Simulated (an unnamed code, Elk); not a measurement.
# Convergence of HgPt

```yaml
crystal:
  lattice:
    - [2.97100, 0.00000, 0.00000]
    - [0.00000, 2.97100, 0.00000]
    - [0.00000, 0.00000, 3.82500]
  atoms:
    - { symbol: Hg, position: [0.00000, 0.00000, 0.00000] }
    - { symbol: Pt, position: [0.50000, 0.50000, 0.50000] }
```

Atoms are numbered in the order listed.

The conventional cell has a = 2.971 Å, b = 2.971 Å, c = 3.825 Å, α = 90.00°, β = 90.00°, γ = 90.00°. Around Hg (atom 1) lie 8 Pt at 2.84 Å and 4 Hg at 2.97 Å. Around Pt (atom 2) lie 8 Hg at 2.84 Å and 4 Pt at 2.97 Å.

The geometry is COD entry 1523215, unchecked; take it as a test cell.

No spin–orbit coupling, which matters for the heavy atoms here.

Sphere radii of the base run: Hg 2.47, Pt 2.47 bohr.

Theory: DFT, PBE, all-electron APW+lo, Dirac cores, scalar-relativistic bands in Elk 11.2.3 with local patches.

Settings: a Γ-centred 11×11×9 k mesh, Fermi–Dirac smearing of 0.0544 eV, R·Kmax = 8 on the mean sphere radius, lmax = 10, no spin polarisation; the unnamed code's LAPW agrees with Elk's plain run of this crystal in finding no gap (where the two part, Elk's levels and gaps are left out). One setting is then changed at a time.

```tsv
smearing	free energy less the base's (meV/atom)	Vzz Pt2 (10²¹ V/m²)	Hg1 1s below the Fermi level (eV)	charge in the sphere of Hg1 (e)	loops	basis size at Γ
Fermi–Dirac 0.0544 eV (base)	0.0	11.63	83047.02	78.227	18	182
Gaussian 0.0544 eV	1.4	11.98	83047.02	78.227	19	182
Fermi–Dirac 0.136 eV	-6.4	11.00	83047.06	78.227	19	182
Fermi–Dirac 0.272 eV	-32.9	9.73	83047.09	78.228	19	182
Fermi–Dirac 0.00544 eV	1.8	12.57	83047.02	78.227	19	182
```

Wall-clock with 2 atoms in the input: unnamed code, 2 min, on one thread of Arm Neoverse N1 or Arm Neoverse V1 (where recorded). Time covers all that its run computed. Some hosts were shared with other jobs. The unnamed code was a development build.
